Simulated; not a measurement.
## BeH2O2: ¹⁷O NMR of the central transition

Cell: a structure deposited in the COD, its atoms then relaxed with PBE in this cell.

Space group P2_12_12_1 (No. 19); a = 4.5336, b = 4.6255, c = 7.0384 Å.

```csv
site,Wyckoff,site symmetry,x,y,z
Be,4a,1,0.0426,0.6927,0.6260
H5,4a,1,0.2764,0.0904,0.5790
H9,4a,1,0.3532,0.4114,0.7852
O13,4a,1,0.1715,0.1139,0.0563
O17,4a,1,0.1562,0.3945,0.7260
```

One atom of each set is listed.

The numbers come from a DFT calculation (PBE, plane waves and PAW, scalar-relativistic, 420 eV cutoff, Γ-centred 4×4×3 k-points, Fermi–Dirac smearing 0.02 eV).

¹⁷O has I = 5/2 and Q = -25.58 mb (Pyykkö 2018); at 28.2 T its Larmor frequency is ν₀ = 162.8 MHz. Only the quadrupole interaction is simulated: positions count from each site's isotropic chemical shift, and J coupling is left out, as are shift anisotropy and dipolar coupling, which fast spinning averages.

Question: Simulate the second-order pattern (fast magic-angle spinning, Gaussian broadening 0.1 kHz) of site O17 (1 H at 0.99 Å, 2 Be at 1.63–1.66 Å; also 1 H at 1.83 Å).

Answer: The calculation gives C_Q = -6.10 MHz and η = 0.50, so ν_Q = 0.915 MHz and the centre of gravity lies at -9.12 ppm (-1.48 kHz).

```tsv
offset (kHz)	height
-3.747	0
-3.623	1
-3.499	8
-3.375	8
-3.252	9
-3.128	9
-3.004	9
-2.880	12
-2.757	26
-2.633	30
-2.509	32
-2.386	35
-2.262	39
-2.138	46
-2.014	77
-1.891	100
-1.767	76
-1.643	69
-1.519	67
-1.396	69
-1.272	75
-1.148	94
-1.024	86
-0.901	67
-0.777	58
-0.653	53
-0.530	48
-0.406	45
-0.282	42
-0.158	30
-0.035	2
0.089	0
```

At O17 V_zz points along its shortest bond, to H (within 4°).

The relaxation (6 steps) took 47 s of wall time (46 s of CPU time) and 0.57 GiB at its peak, on 1 thread of Intel Xeon Platinum 8488C (Sapphire Rapids) (x86_64; 16 cores open to the job, memory cap 3.0 GiB, no GPU), a shared host with a load of 0.6 a core.
